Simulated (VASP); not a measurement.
Here is a VASP 6.6.1 calculation.

The input POSCAR:

```
AgI
1.0
    0.0000000000      3.2365000000      3.2365000000
    3.2365000000      0.0000000000      3.2365000000
    3.2365000000      3.2365000000      0.0000000000
I Ag
1 1
Direct
    0.7500000000      0.7500000000      0.7500000000
    0.0000000000      0.0000000000      0.0000000000
```

Contents of INCAR.step1:

```
PREC = Accurate
ENCUT = 520
EDIFF = 1E-5
ISMEAR = -1
SIGMA = 0.05
LREAL = F
LASPH = T
NELM = 80
ALGO = Normal
ISIF = 2
LWAVE = T
LCHARG = F
GGA = PE
```

File INCAR.step2:

```
PREC = Accurate
ENCUT = 520
EDIFF = 1E-7
ISMEAR = -1
SIGMA = 0.05
LREAL = F
LASPH = T
NELM = 80
ALGO = Normal
ISIF = 2
LWAVE = F
LCHARG = F
GGA = PE
LHFCALC = T
HFSCREEN = 0.2
AEXX = 0.4
PRECFOCK = Fast
ISTART = 1
```

File KPOINTS:

```
regular mesh
0
Gamma
  4 4 4
```

Potentials or basis: VASP PAW PBE potentials, release 64 (I, Ag).

Launch:

```console
$ cat potpaw_PBE.64/I/POTCAR potpaw_PBE.64/Ag/POTCAR > POTCAR
$ cp INCAR.step1 INCAR
$ mpirun -np 1 vasp_std > vasp.out
$ cp INCAR.step2 INCAR
$ mpirun -np 1 vasp_std > vasp.out
```

(1) What does it give for the band gap on the k mesh?

(2) Estimate the pressure.

Answers

(1) 3.21 eV, direct.

(2) 2.0 GPa.

Caveat: the k mesh is coarse (spacing up to 0.42 Å⁻¹), so the values aren't converged, least of all with exact exchange; the PAW data sets were made with another functional, which shifts forces and pressure a little; spin-orbit coupling is left out, which moves the levels of the heavy elements.

Cost: the HSE(alpha single point behind this (2 atoms in its input) took 4.8 min on one MPI rank of Intel Xeon Platinum 8488C (Sapphire Rapids). The host was shared with other jobs.
